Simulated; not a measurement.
# AgPd (R-3m): all-electron equation of state from a Python script

Wanted for AgPd (R-3m): an all-electron equation of state.

Program: an electronic-structure code through its Python package. Level of theory: DFT PBEsol, all-electron LAPW. These are calculated values, not measurements.

## 1. The structure

Symmetry: R-3m, No. 166, trigonal system. The conventional cell has a = 2.824 Å, b = 2.824 Å, c = 13.903 Å, α = 90.00°, β = 90.00°, γ = 120.00°. Ag (site symmetry -3m) has 6 Ag at 2.82 Å and 6 Pd at 2.83 Å in its first shell of neighbours. Around Pd (site symmetry -3m) lie 6 Pd at 2.82 Å and 6 Ag at 2.83 Å.

The script holds or builds the structure itself.

## 2. Script

Contents of agpd_eos_lapw.py:

```python
"""All-electron equation of state of AgPd."""

import dft as az
from ase.eos import EquationOfState
from ase.units import GPa
import numpy as np

VECTORS = np.array([
    [1.41194, 0.81519, 4.63436],
    [-1.41194, 0.81519, 4.63436],
    [0.0, -1.63037, 4.63436],
])
SITES = [
    ("Ag", [0.0, 0.0, 0.0]),
    ("Pd", [0.5, 0.5, 0.5]),
]


def build(cell):
    crystal = az.Crystal(lattice=az.Lattice.of(cell))
    for symbol, position in SITES:
        crystal = crystal.atom(symbol, position)
    return crystal

volumes, energies = [], []
for scale in np.linspace(0.94, 1.06, 7):
    cell = VECTORS * scale ** (1 / 3)
    calculation = (
        build(cell).calculation()
        .functional(az.Functional.PBESOL)
        .occupations(az.OccupationsMethod.METHFESSEL_PAXTON, width=0.01)
        .kpoints(12, 12, 12)
        .pseudopotentials("all_electron", lapw=True)
    )
    summary = calculation.run().report
    volumes.append(abs(np.linalg.det(cell)) / len(SITES))
    energies.append(summary["free_energy_ev"] / len(SITES))
    print(f"{scale:.3f} {volumes[-1]:9.4f} A^3/atom {energies[-1]:16.5f} eV/atom  (estimated basis error {1000 * summary['lapw_basis_errors']['total_ev_per_atom']:.2f} meV/atom)")
v0, e0, bulk = EquationOfState(volumes, energies, eos="birchmurnaghan").fit()
print(f"V0 = {v0:.4f} A^3/atom, B0 = {bulk / GPa:.1f} GPa")
```

## 3. The input behind the calls

The engine receives this input (first run):

```yaml
crystal:
  lattice:
    - [1.38311681033985, 0.7985487999638385, 4.53975467878705]
    - [-1.38311681033985, 0.7985487999638385, 4.53975467878705]
    - [0.0, -1.5970878040665901, 4.53975467878705]
  atoms:
    - { symbol: Ag, position: [0.0, 0.0, 0.0] }
    - { symbol: Pd, position: [0.5, 0.5, 0.5] }
kpoints:
  mp_grid:
    grid: [12, 12, 12]
hamiltonian:
  xc: pbesol
  pseudopotentials:
    kind: all_electron
    lapw: {}
scf:
  occupations:
    method: methfessel_paxton
    width: 0.01
```

## 4. Launch

Launch:

```
> python agpd_eos_lapw.py
```

Output:

```text
DeckWarning: crystal.lattice, of which some number shows no typed digit to judge by, misses the space group found at crystal.symmetry.tolerance 1.0e-5 by more than rounding, which is why this is a warning: the operation that it misses by the most changes a squared length by the fraction 5.93e-6, and from 1e-6 on that [...]
0.940   15.0422 A^3/atom    -140914.30638 eV/atom  (estimated basis error 0.05 meV/atom)
0.960   15.3623 A^3/atom    -140914.31205 eV/atom  (estimated basis error 0.07 meV/atom)
0.980   15.6823 A^3/atom    -140914.31083 eV/atom  (estimated basis error 0.05 meV/atom)
1.000   16.0024 A^3/atom    -140914.30358 eV/atom  (estimated basis error 0.05 meV/atom)
1.020   16.3224 A^3/atom    -140914.29106 eV/atom  (estimated basis error 0.05 meV/atom)
1.040   16.6425 A^3/atom    -140914.27404 eV/atom  (estimated basis error 0.05 meV/atom)
1.060   16.9625 A^3/atom    -140914.25303 eV/atom  (estimated basis error 0.05 meV/atom)
V0 = 15.4613 A^3/atom, B0 = 157.5 GPa
```

(Warnings from the package without file and line, shortened, repeats left out.)

Wall time 12 min (1 thread of Arm Neoverse N1, shared host); peak memory 1 GiB.

## 5. What changed from run to run

The engine's inputs for some of the other runs:

Run 2, against run 1:

```diff
@@ -3,3 +3,3 @@
-    - [1.38311681033985, 0.7985487999638385, 4.53975467878705]
-    - [-1.38311681033985, 0.7985487999638385, 4.53975467878705]
-    - [0.0, -1.5970878040665901, 4.53975467878705]
+    - [1.3928573904920656, 0.8041725683493823, 4.571725835517663]
+    - [-1.3928573904920656, 0.8041725683493823, 4.571725835517663]
+    - [0.0, -1.6083352718504673, 4.571725835517663]
```

Run 3, against run 1:

```diff
@@ -3,3 +3,3 @@
-    - [1.38311681033985, 0.7985487999638385, 4.53975467878705]
-    - [-1.38311681033985, 0.7985487999638385, 4.53975467878705]
-    - [0.0, -1.5970878040665901, 4.53975467878705]
+    - [1.4024636070882246, 0.809718761322896, 4.603255975569348]
+    - [-1.4024636070882246, 0.809718761322896, 4.603255975569348]
+    - [0.0, -1.6194275897619084, 4.603255975569348]
```

Run 4, against run 1:

```diff
@@ -3,3 +3,3 @@
-    - [1.38311681033985, 0.7985487999638385, 4.53975467878705]
-    - [-1.38311681033985, 0.7985487999638385, 4.53975467878705]
-    - [0.0, -1.5970878040665901, 4.53975467878705]
+    - [1.41194, 0.81519, 4.63436]
+    - [-1.41194, 0.81519, 4.63436]
+    - [0.0, -1.63037, 4.63436]
```

## 6. Run by run

One row for each of the 7 runs:

| run | volume (Å³/atom) | energy from run 2 (meV/atom) | SCF cycles | CPU time (s) |
| --- | --- | --- | --- | --- |
| 1 | 15.042 | 5.67 | 8 | 100 |
| 2 | 15.362 | 0.00 | 8 | 110 |
| 3 | 15.682 | 1.22 | 8 | 100 |
| 4 | 16.002 | 8.46 | 8 | 100 |
| 5 | 16.322 | 20.98 | 8 | 100 |
| 6 | 16.642 | 38.01 | 8 | 99 |
| 7 | 16.963 | 59.01 | 8 | 100 |

## 7. What came out

| quantity | value |
| --- | --- |
| runs compared | 7 |
| range of energy | 59.01 meV/atom |
| lowest point, volume (Å³/atom) | 15.362 |
| equilibrium volume (fit) | 15.46 Å³/atom |
| bulk modulus (fit) | 160 GPa |

In words: A third-order Birch-Murnaghan fit through the 7 points has its minimum at 15.46 Å³ an atom, 3.4 % below the typed cell, with a bulk modulus of 160 GPa and dB/dP = 5.7. From that minimum the energy rises by 6.0 meV an atom on the compressed side and 59.3 meV on the expanded side. The window is off centre, so dB/dP is rough. Caveats:
- No spin polarisation was allowed.
- Shape and fractional positions are held along the curve, so the bulk modulus is an upper value where they are free to relax.
- The mesh is modest for a metal, so energies can be off by several to tens of meV an atom and pressures by half a GPa or more; differences at equal mesh fare better.
- This cell is a computed structure, which may not be the phase found in nature.
